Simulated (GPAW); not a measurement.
Runs of GPAW 26.7.0 on ZrS. It takes space group Fm-3m (No. 225, cubic). Conventional cell: a = 5.250 Å, b = 5.250 Å, c = 5.250 Å, α = 90.00°, β = 90.00°, γ = 90.00°. Zr (site symmetry m-3m) has 6 S at 2.62 Å as nearest neighbours. S (site symmetry m-3m) is surrounded by 6 Zr at 2.62 Å. 

| task | level | potentials or basis | spin | U | cell | k mesh | cutoff (eV) | maxiter | optimizer | fmax | max steps | target pressure | gap on the mesh (eV) | pressure (GPa) |
| --- | --- | --- | --- | --- | --- | --- | --- | --- | --- | --- | --- | --- | --- | --- |
| relaxation of cell and atoms | PBEsol | PAW data sets generated in the run's folder for this functional, pw | off | - | relaxed to 5 GPa | 9 × 9 × 9 | 600 | 150 | BFGS | 0.02 eV/Å | 60 | 5 GPa | none | 4.9 |
| relaxation of cell and atoms | PBEsol | PAW data sets generated in the run's folder for this functional, pw | off | - | relaxed to 20 GPa | 9 × 9 × 9 | 600 | 150 | BFGS | 0.02 eV/Å | 60 | 20 GPa | none | 20.0 |
| relaxation of cell and atoms | PBEsol | PAW data sets generated in the run's folder for this functional, pw | off | - | relaxed to 2 GPa | 9 × 9 × 9 | 600 | 150 | BFGS | 0.02 eV/Å | 60 | 2 GPa | none | 2.0 |
| relaxation of cell and atoms | PBEsol | PAW data sets generated in the run's folder for this functional, pw | off | - | relaxed to 10 GPa | 9 × 9 × 9 | 600 | 150 | BFGS | 0.02 eV/Å | 60 | 10 GPa | none | 9.9 |
| band structure | r2SCAN+U | GPAW PAW data sets (gpaw-data 1.2.1), pw | off | Zr d U = 4 eV | as given | 7 × 7 × 7 | 600 | 150 | - | - | - | - | - | 3.4 |
| relaxation of cell and atoms | PBEsol | PAW data sets generated in the run's folder for this functional, pw | off | - | relaxed to 30 GPa | 9 × 9 × 9 | 600 | 150 | BFGS | 0.02 eV/Å | 60 | 30 GPa | none | 30.0 |
| relaxation of cell and atoms | PBEsol | PAW data sets generated in the run's folder for this functional, pw | off | - | relaxed | 9 × 9 × 9 | 600 | 150 | BFGS | 0.02 eV/Å | 60 | - | none | 0.0 |
| single point | LDA+U | the program's PAW data sets (release 1.2.1) made for this functional, pw | off | Zr d U = 4.5 eV | as given | 7 × 7 × 7 | 500 | 120 | - | - | - | - | none | -3.8 |
| single point | LDA | the program's PAW data sets (release 1.2.1) made for this functional, pw | off | - | as given | 7 × 7 × 7 | 500 | 120 | - | - | - | - | none | (a) |
| band structure | r2SCAN | GPAW PAW data sets (gpaw-data 1.2.1), pw | SOC, no magnetisation | - | as given | 7 × 7 × 7 | 600 | 150 | - | - | - | - | - | -2.2 |

Alike in all rows: smearing fermi-dirac 0.05 eV.

Task: Fill in the values left out.

Result: (a) -10.0.

Caveats: the real-space grid changes only in steps as the cell moves (some runs); the PAW data sets were made with another functional, which shifts forces and pressure a little (some runs); U without spin polarisation on a metal has little footing (some runs); the cutoff is short for stress and forces, so pressures can be off by a GPa or more (some runs); spin-orbit coupling was added after a scalar SCF, so levels and gaps hold it while energy, forces, pressure and moments don't (some runs); this program's spin-orbit splittings come out too wide for heavy elements (some runs).

A k mesh can miss the band edges, and rows without SOC leave out spin-orbit coupling on Zr.

A gap of «none» marks a metal or a gap under the smearing width.

Runs at the PBE level aren't shown here.

Wall times with 2 atoms in the input: LDA single point, 5.9 s; LDA+U single point, 7.8 s; PBEsol cell relaxation (6 runs), 56 to 61 s each; r2SCAN+U band structure, 89 s; r2SCAN band structure, 1.8 min. They ran on one thread of various Arm Neoverse and Intel Xeon processors. The times give a sense of scale, and aren't a controlled comparison. The hosts were shared, so the times are rough.
